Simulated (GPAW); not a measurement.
# Cu (Fm-3m) in GPAW: notebook, part 2 of 2

GPAW 26.7.0. Earlier steps stand in the parts before.

## (5) Relaxation of cell and atoms, PBEsol, target pressure 10 GPa, at which the enthalpy is minimised

File run.py:

```python
from ase import Atoms
from ase.filters import FrechetCellFilter
from ase.io import write
from ase.optimize import BFGS
from ase.units import GPa
from gpaw import GPAW, PW, setup_paths

setup_paths.insert(0, '.')

atoms = Atoms(['Cu'],
              cell=[[0.0, 1.8075, 1.8075],
                    [1.8075, 0.0, 1.8075],
                    [1.8075, 1.8075, 0.0]],
              scaled_positions=[[0.0, 0.0, 0.0]],
              pbc=True)

calc = GPAW(mode=PW(600),
            xc='PBEsol',
            kpts={'size': (13, 13, 13), 'gamma': True},
            occupations={'name': 'fermi-dirac', 'width': 0.05},
            nbands=14,
            convergence={'density': 1e-05, 'forces': 0.0001},
            maxiter=150,
            txt='gpaw.txt')
atoms.calc = calc
opt = BFGS(FrechetCellFilter(atoms, scalar_pressure=10 * GPa), trajectory='relax.traj', logfile='-')
done = opt.run(fmax=0.02, steps=60)
calc.write('gs.gpw')
write('result.traj', atoms)
print('Converged:', done)
print('Cell:', atoms.cell.cellpar().round(4))
print('Volume:', round(atoms.get_volume(), 4))
print(atoms.get_scaled_positions().round(5))
```

Potentials or basis: PAW data sets generated in the run's folder for this functional, pw.

Run with:

```
gpaw-setup -f PBEsol Cu
OMP_NUM_THREADS=1 python run.py
```

gpaw.txt:

```text
__  _  _
 | _ |_)|_||  |
 |__||  | ||/\| - 26.7.0

Input parameters:
  mode=PW(ecut=600.0),
  convergence={'density': 1e-05, 'forces': 0.0001},
  kpts=MonkhorstPack(size=(13, 13, 13), gamma=True),
  maxiter=150,
  nbands=14,
  occupations=Occupations(name='fermi-dirac', width=0.05),
  xc=XC(name='PBEsol')

Diagonalizing LCAO Hamiltonian
Converting LCAO to pw mode

       Cu

Atoms  # Å, Bohr magnetons
|   | symbol |        x |        y |        z |    initial magnetic moments |
|---|--------|----------|----------|----------|-----------------------------|
| 0 |     Cu | 0.000000 | 0.000000 | 0.000000 | ( 0.0000,  0.0000,  0.0000) |

Unit cell  # Å
| periodic |        x |        y |        z |  lengths |    angles |
|----------|----------|----------|----------|----------|-----------|
|      yes | 0.000000 | 1.807500 | 1.807500 | 2.556191 | 60.000000 |
|      yes | 1.807500 | 0.000000 | 1.807500 | 2.556191 | 60.000000 |
|      yes | 1.807500 | 1.807500 | 0.000000 | 2.556191 | 60.000000 |

Number of symmetries: 48
Symmetry operations  # r_c * U_cc + t_c -> r_c
|    | kind |            matrix            |
|----|------|------------------------------|
|  0 |  σ   |  1, 0, 0,  1, 0,-1,  1,-1, 0 |
|  1 |  C2  |  1, 0, 0,  1,-1, 0,  1, 0,-1 |
|  2 |  E   |  1, 0, 0,  0, 1, 0,  0, 0, 1 |
|  3 |  σ   |  1, 0, 0,  0, 0, 1,  0, 1, 0 |
|  4 |  C4  |  1, 0,-1,  1, 0, 0,  1,-1, 0 |
|  5 |  S6  |  1, 0,-1,  1,-1, 0,  1, 0, 0 |
|  6 |  σ   |  1, 0,-1,  0, 1,-1,  0, 0,-1 |
|  7 |  C3  |  1, 0,-1,  0, 0,-1,  0, 1,-1 |
|  8 |  S6  |  1,-1, 0,  1, 0, 0,  1, 0,-1 |
|  9 |  C4  |  1,-1, 0,  1, 0,-1,  1, 0, 0 |
| 10 |  C3  |  1,-1, 0,  0,-1, 1,  0,-1, 0 |
| 11 |  σ   |  1,-1, 0,  0,-1, 0,  0,-1, 1 |
| 12 |  σ   |  0, 1, 0,  1, 0, 0,  0, 0, 1 |
| 13 |  C4  |  0, 1, 0,  0, 1,-1, -1, 1, 0 |
[... 182 lines left out ...]
|          2 |         4.832 |     2.000 |
|          3 |         4.832 |     2.000 |
|          4 |         5.660 |     2.000 |
|          5 |         5.660 |     2.000 |
|          6 |        30.906 |     0.000 |
|          7 |        33.250 |     0.000 |
|          8 |        33.250 |     0.000 |
|          9 |        33.250 |     0.000 |
|         10 |        35.455 |     0.000 |
|         11 |        35.455 |     0.000 |
|         12 |        35.455 |     0.000 |
|         13 |        39.367 |     0.000 |

No gap
No difference between direct/indirect transitions

Stress tensor  # eV/Ang^3
|        x |         y |         z |
|----------|-----------|-----------|
| 0.029591 |  0.000000 |  0.000000 |
| 0.000000 |  0.029591 | -0.000000 |
| 0.000000 | -0.000000 |  0.029591 |

Forces  # eV/Ang
|        x |       y |        z |
|----------|---------|----------|
| -0.00000 | 0.00000 | -0.00000 |  # Cu   0

Interpolating wave functions to new cell

       Cu

Atoms  # Å, Bohr magnetons
|   | symbol |         x |        y |         z |    initial magnetic moments |
|---|--------|-----------|----------|-----------|-----------------------------|
| 0 |     Cu | -0.000000 | 0.000000 | -0.000000 | ( 0.0000,  0.0000,  0.0000) |

Unit cell  # Å
| periodic |         x |         y |        z |  lengths |    angles |
|----------|-----------|-----------|----------|----------|-----------|
|      yes | -0.000000 |  1.779658 | 1.779658 | 2.516817 | 60.000000 |
|      yes |  1.779658 | -0.000000 | 1.779658 | 2.516817 | 60.000000 |
|      yes |  1.779658 |  1.779658 | 0.000000 | 2.516817 | 60.000000 |

Number of symmetries: 48
Symmetry operations  # r_c * U_cc + t_c -> r_c
|    | kind |            matrix            |
|----|------|------------------------------|
|  0 |  σ   |  1, 0, 0,  1, 0,-1,  1,-1, 0 |
|  1 |  C2  |  1, 0, 0,  1,-1, 0,  1, 0,-1 |
|  2 |  E   |  1, 0, 0,  0, 1, 0,  0, 0, 1 |
|  3 |  σ   |  1, 0, 0,  0, 0, 1,  0, 1, 0 |
|  4 |  C4  |  1, 0,-1,  1, 0, 0,  1,-1, 0 |
|  5 |  S6  |  1, 0,-1,  1,-1, 0,  1, 0, 0 |
|  6 |  σ   |  1, 0,-1,  0, 1,-1,  0, 0,-1 |
|  7 |  C3  |  1, 0,-1,  0, 0,-1,  0, 1,-1 |
|  8 |  S6  |  1,-1, 0,  1, 0, 0,  1, 0,-1 |
|  9 |  C4  |  1,-1, 0,  1, 0,-1,  1, 0, 0 |
| 10 |  C3  |  1,-1, 0,  0,-1, 1,  0,-1, 0 |
| 11 |  σ   |  1,-1, 0,  0,-1, 0,  0,-1, 1 |
| 12 |  σ   |  0, 1, 0,  1, 0, 0,  0, 0, 1 |
| 13 |  C4  |  0, 1, 0,  0, 1,-1, -1, 1, 0 |
[... 197 lines left out ...]
Stress tensor  # eV/Ang^3
|         x |         y |         z |
|-----------|-----------|-----------|
| -0.016413 |  0.000000 |  0.000000 |
|  0.000000 | -0.016413 | -0.000000 |
|  0.000000 | -0.000000 | -0.016413 |

Forces  # eV/Ang
|        x |        y |        z |
|----------|----------|----------|
| -0.00000 | -0.00000 | -0.00000 |  # Cu   0

Interpolating wave functions to new cell

       Cu

Atoms  # Å, Bohr magnetons
|   | symbol |         x |        y |         z |    initial magnetic moments |
|---|--------|-----------|----------|-----------|-----------------------------|
| 0 |     Cu | -0.000000 | 0.000000 | -0.000000 | ( 0.0000,  0.0000,  0.0000) |

Unit cell  # Å
| periodic |        x |        y |         z |  lengths |    angles |
|----------|----------|----------|-----------|----------|-----------|
|      yes | 0.000000 | 1.754616 |  1.754616 | 2.481402 | 60.000000 |
|      yes | 1.754616 | 0.000000 |  1.754616 | 2.481402 | 60.000000 |
|      yes | 1.754616 | 1.754616 | -0.000000 | 2.481402 | 60.000000 |

Number of symmetries: 48
Symmetry operations  # r_c * U_cc + t_c -> r_c
|    | kind |            matrix            |
|----|------|------------------------------|
|  0 |  σ   |  1, 0, 0,  1, 0,-1,  1,-1, 0 |
|  1 |  C2  |  1, 0, 0,  1,-1, 0,  1, 0,-1 |
|  2 |  E   |  1, 0, 0,  0, 1, 0,  0, 0, 1 |
|  3 |  σ   |  1, 0, 0,  0, 0, 1,  0, 1, 0 |
|  4 |  C4  |  1, 0,-1,  1, 0, 0,  1,-1, 0 |
|  5 |  S6  |  1, 0,-1,  1,-1, 0,  1, 0, 0 |
|  6 |  σ   |  1, 0,-1,  0, 1,-1,  0, 0,-1 |
|  7 |  C3  |  1, 0,-1,  0, 0,-1,  0, 1,-1 |
|  8 |  S6  |  1,-1, 0,  1, 0, 0,  1, 0,-1 |
|  9 |  C4  |  1,-1, 0,  1, 0,-1,  1, 0, 0 |
| 10 |  C3  |  1,-1, 0,  0,-1, 1,  0,-1, 0 |
| 11 |  σ   |  1,-1, 0,  0,-1, 0,  0,-1, 1 |
| 12 |  σ   |  0, 1, 0,  1, 0, 0,  0, 0, 1 |
| 13 |  C4  |  0, 1, 0,  0, 1,-1, -1, 1, 0 |
[... 197 lines left out ...]
Stress tensor  # eV/Ang^3
|         x |         y |         z |
|-----------|-----------|-----------|
| -0.068793 |  0.000000 |  0.000000 |
|  0.000000 | -0.068793 |  0.000000 |
|  0.000000 |  0.000000 | -0.068793 |

Forces  # eV/Ang
|       x |       y |        z |
|---------|---------|----------|
| 0.00000 | 0.00000 | -0.00000 |  # Cu   0

Interpolating wave functions to new cell

       Cu

Atoms  # Å, Bohr magnetons
|   | symbol |         x |        y |         z |    initial magnetic moments |
|---|--------|-----------|----------|-----------|-----------------------------|
| 0 |     Cu | -0.000000 | 0.000000 | -0.000000 | ( 0.0000,  0.0000,  0.0000) |

Unit cell  # Å
| periodic |        x |        y |         z |  lengths |    angles |
|----------|----------|----------|-----------|----------|-----------|
|      yes | 0.000000 | 1.757535 |  1.757535 | 2.485529 | 60.000000 |
|      yes | 1.757535 | 0.000000 |  1.757535 | 2.485529 | 60.000000 |
|      yes | 1.757535 | 1.757535 | -0.000000 | 2.485529 | 60.000000 |

Number of symmetries: 48
Symmetry operations  # r_c * U_cc + t_c -> r_c
|    | kind |            matrix            |
|----|------|------------------------------|
|  0 |  σ   |  1, 0, 0,  1, 0,-1,  1,-1, 0 |
|  1 |  C2  |  1, 0, 0,  1,-1, 0,  1, 0,-1 |
|  2 |  E   |  1, 0, 0,  0, 1, 0,  0, 0, 1 |
|  3 |  σ   |  1, 0, 0,  0, 0, 1,  0, 1, 0 |
|  4 |  C4  |  1, 0,-1,  1, 0, 0,  1,-1, 0 |
|  5 |  S6  |  1, 0,-1,  1,-1, 0,  1, 0, 0 |
|  6 |  σ   |  1, 0,-1,  0, 1,-1,  0, 0,-1 |
|  7 |  C3  |  1, 0,-1,  0, 0,-1,  0, 1,-1 |
|  8 |  S6  |  1,-1, 0,  1, 0, 0,  1, 0,-1 |
|  9 |  C4  |  1,-1, 0,  1, 0,-1,  1, 0, 0 |
| 10 |  C3  |  1,-1, 0,  0,-1, 1,  0,-1, 0 |
| 11 |  σ   |  1,-1, 0,  0,-1, 0,  0,-1, 1 |
| 12 |  σ   |  0, 1, 0,  1, 0, 0,  0, 0, 1 |
| 13 |  C4  |  0, 1, 0,  0, 1,-1, -1, 1, 0 |
[... 144 lines left out ...]
SCF iterations
|iter     | |      energy | eigst |  dens |force |
|---------|-|-------------|-------|-------|------|
|iter:   1| |   -4.215282 | -3.47 |       |      |
|iter:   2| |   -4.215100 | -6.28 | -2.52 |      |
|iter:   3| |   -4.214772c| -5.30 | -2.60 |      |
|iter:   4| |   -4.214771c| -6.28 | -3.33 |      |
|iter:   5| |   -4.214773c| -5.79 | -3.50 |      |
|iter:   6| |   -4.214773c| -7.62c| -4.47 |      |
|iter:   7| |   -4.214773c| -8.38c| -4.57 |      |
|iter:   8| |   -4.214773c|-10.34c| -6.03c|      |
|iter:   9| |   -4.214773c|-10.66c| -6.43c|-25.35c|

Converged in 9 steps
Energy contributions relative to reference atoms: (reference = -44984.480490)

Energy contributions:
  Kinetic:         -11.676878
  Coulomb:           9.448744
  Zero:              0.064159
  External:          0.000000
  Xc:               -2.049428
  Entropy:          -0.002740
  Spinorbit:         0.000000
  ----------------------------
  Free energy:      -4.216143
  Extrapolated:     -4.214773
[... 25 lines left out ...]
Stress tensor  # eV/Ang^3
|         x |         y |         z |
|-----------|-----------|-----------|
| -0.062094 |  0.000000 | -0.000000 |
|  0.000000 | -0.062094 | -0.000000 |
| -0.000000 | -0.000000 | -0.062094 |

Forces  # eV/Ang
|        x |       y |       z |
|----------|---------|---------|
| -0.00000 | 0.00000 | 0.00000 |  # Cu   0

# Writing to gs.gpw (mode='')
```

What came out:

```yaml
Free_energy: -4.2161 eV
Relaxed_volume: 10.86 Å³/atom
Relaxed_cell: a = 2.486 Å, b = 2.486 Å, c = 2.486 Å, α = 60.00°, β = 60.00°, γ = 60.00°
Space_group_after_relaxing_to_0.05_Å: Fm-3m (No. 225)
Energy_change_on_relaxing_the_enthalpy_is_what_falls: +13.2 meV/atom
Ionic_steps: 4
Pressure_after_relaxing: 9.9 GPa
Band_gap_on_the_k_mesh: none (metal or under the smearing width)
```

The path:
| step | energy change (eV) | largest force (eV/Å) | pressure (GPa) | volume (Å³) |
| --- | --- | --- | --- | --- |
| 1 | 0.0000 | 0.0000 | -4.74 | 11.81 |
| 2 | -0.0034 | 0.0000 | 2.63 | 11.27 |
| 3 | 0.0168 | 0.0000 | 11.02 | 10.80 |
| 4 | 0.0132 | 0.0000 | 9.95 | 10.86 |

Final structure:
```
Cu
1.0
     0.00000    1.75753    1.75753
     1.75753    0.00000    1.75753
     1.75753    1.75753    0.00000
Cu
1
Direct
  0.00000 0.00000 0.00000
```

Levels at points of the mesh, in eV from the Fermi level:
| k point | band 3 | band 4 | band 5 | band 6 | band 7 | band 8 | band 9 | band 10 |
| --- | --- | --- | --- | --- | --- | --- | --- | --- |
| (0.00, 0.00, 0.00) | -3.48 | -3.48 | -2.54 | -2.54 | 23.64 | 26.62 | 26.62 | 26.62 |

Caveat: with these Cu and Au data sets, volumes or pressures lay over 1.5 % or 2 GPa off other programs in two to four cells of ten; the real-space grid changes only in steps as the cell moves.

## (6) Relaxation of cell and atoms, PBEsol, target pressure 20 GPa, at which the enthalpy is minimised

run.py: that of step 5 with these lines changed.

```diff
@@ -25,3 +25,3 @@
 atoms.calc = calc
-opt = BFGS(FrechetCellFilter(atoms, scalar_pressure=10 * GPa), trajectory='relax.traj', logfile='-')
+opt = BFGS(FrechetCellFilter(atoms, scalar_pressure=20 * GPa), trajectory='relax.traj', logfile='-')
 done = opt.run(fmax=0.02, steps=60)
```

Potentials or basis: PAW data sets generated in the run's folder for this functional, pw.

Run with:

```
gpaw-setup -f PBEsol Cu
OMP_NUM_THREADS=1 python run.py
```

gpaw.txt:

```text
__  _  _
 | _ |_)|_||  |
 |__||  | ||/\| - 26.7.0

Input parameters:
  mode=PW(ecut=600.0),
  convergence={'density': 1e-05, 'forces': 0.0001},
  kpts=MonkhorstPack(size=(13, 13, 13), gamma=True),
  maxiter=150,
  nbands=14,
  occupations=Occupations(name='fermi-dirac', width=0.05),
  xc=XC(name='PBEsol')

Diagonalizing LCAO Hamiltonian
Converting LCAO to pw mode

       Cu

Atoms  # Å, Bohr magnetons
|   | symbol |        x |        y |        z |    initial magnetic moments |
|---|--------|----------|----------|----------|-----------------------------|
| 0 |     Cu | 0.000000 | 0.000000 | 0.000000 | ( 0.0000,  0.0000,  0.0000) |

Unit cell  # Å
| periodic |        x |        y |        z |  lengths |    angles |
|----------|----------|----------|----------|----------|-----------|
|      yes | 0.000000 | 1.807500 | 1.807500 | 2.556191 | 60.000000 |
[... 741 lines left out ...]
|  4 |  C4  |  1, 0,-1,  1, 0, 0,  1,-1, 0 |
|  5 |  S6  |  1, 0,-1,  1,-1, 0,  1, 0, 0 |
|  6 |  σ   |  1, 0,-1,  0, 1,-1,  0, 0,-1 |
|  7 |  C3  |  1, 0,-1,  0, 0,-1,  0, 1,-1 |
|  8 |  S6  |  1,-1, 0,  1, 0, 0,  1, 0,-1 |
[... 149 lines left out ...]
SCF iterations
|iter     | |      energy | eigst |  dens |force |
|---------|-|-------------|-------|-------|------|
|iter:   1| |   -4.174528 | -2.93 |       |      |
|iter:   2| |   -4.173974 | -5.80 | -2.27 |      |
|iter:   3| |   -4.172945c| -4.81 | -2.35 |      |
|iter:   4| |   -4.172939c| -5.74 | -3.08 |      |
|iter:   5| |   -4.172944c| -5.28 | -3.25 |      |
|iter:   6| |   -4.172944c| -8.31c| -4.22 |      |
|iter:   7| |   -4.172944c| -8.11c| -4.32 |      |
|iter:   8| |   -4.172944c| -9.83c| -5.79c|      |
|iter:   9| |   -4.172944c|-10.11c| -6.16c|-25.15c|

Converged in 9 steps
Energy contributions relative to reference atoms: (reference = -44984.480490)

Energy contributions:
  Kinetic:          -9.780033
  Coulomb:           7.979037
  Zero:              0.067154
  External:          0.000000
  Xc:               -2.437710
  Entropy:          -0.002784
  Spinorbit:         0.000000
  ----------------------------
  Free energy:      -4.174337
  Extrapolated:     -4.172944
[... 25 lines left out ...]
Stress tensor  # eV/Ang^3
|         x |         y |         z |
|-----------|-----------|-----------|
| -0.123924 |  0.000000 | -0.000000 |
|  0.000000 | -0.123924 | -0.000000 |
| -0.000000 | -0.000000 | -0.123924 |

Forces  # eV/Ang
|       x |        y |        z |
|---------|----------|----------|
| 0.00000 | -0.00000 | -0.00000 |  # Cu   0

# Writing to gs.gpw (mode='')
```

stdout:

```text
Step          Energy          fmax
BFGS:    0       -2.755044        1.823777
BFGS:    1       -2.856547        0.770136
BFGS:    2       -2.874020        0.145887
BFGS:    3       -2.874828        0.009437
Converged: True
Cell: [ 2.4509  2.4509  2.4509 60.     60.     60.    ]
Volume: 10.4102
[[0. 0. 0.]]
```

Hardware: 1 thread of Arm Neoverse V1, shared host.

Results:

* Free energy: -4.1743 eV
* Relaxed volume: 10.41 Å³/atom
* Relaxed cell: a = 2.451 Å, b = 2.451 Å, c = 2.451 Å, α = 60.00°, β = 60.00°, γ = 60.00°
* Space group after relaxing (to 0.05 Å): Fm-3m (No. 225)
* Energy change on relaxing (the enthalpy is what falls): +55.0 meV/atom
* Ionic steps: 4
* Pressure after relaxing: 19.9 GPa
* Band gap on the k mesh: none (metal or under the smearing width)

Step by step:
| step | energy change (eV) | largest force (eV/Å) | pressure (GPa) | volume (Å³) |
| --- | --- | --- | --- | --- |
| 1 | 0.0000 | 0.0000 | -4.74 | 11.81 |
| 2 | 0.0094 | 0.0000 | 8.70 | 10.92 |
| 3 | 0.0676 | 0.0000 | 22.27 | 10.32 |
| 4 | 0.0550 | 0.0000 | 19.85 | 10.41 |

Final structure:
```cif
data_structure
_symmetry_space_group_name_H-M 'P 1'
_symmetry_Int_Tables_number 1
_cell_length_a 2.4509
_cell_length_b 2.4509
_cell_length_c 2.4509
_cell_angle_alpha 60.000
_cell_angle_beta 60.000
_cell_angle_gamma 60.000
_cell_volume 10.41
loop_
_atom_site_label
_atom_site_type_symbol
_atom_site_fract_x
_atom_site_fract_y
_atom_site_fract_z
_atom_site_occupancy
Cu1 Cu 0.00000 0.00000 0.00000 1
```

Caveat: with these Cu and Au data sets, volumes or pressures lay over 1.5 % or 2 GPa off other programs in two to four cells of ten; the real-space grid changes only in steps as the cell moves.

## (7) Summary

```csv
cell,target pressure,gap on the mesh (eV),pressure (GPa)
relaxed,-,none,0.1
relaxed to 2 GPa,2 GPa,none,2.3
relaxed to 5 GPa,5 GPa,none,5.0
relaxed to 10 GPa,10 GPa,none,9.9
relaxed to 20 GPa,20 GPa,none,19.9
```

Alike in all rows: task relaxation of cell and atoms; level PBEsol; potentials or basis PAW data sets generated in the run's folder for this functional, pw; no spin polarisation; k mesh 13 × 13 × 13; cutoff (eV) 600; smearing fermi-dirac 0.05 eV.

Caveats: with these Cu and Au data sets, volumes or pressures lay over 1.5 % or 2 GPa off other programs in two to four cells of ten; the real-space grid changes only in steps as the cell moves.

Total energies depend on the potentials used, so only differences within one code and one set of settings carry meaning.
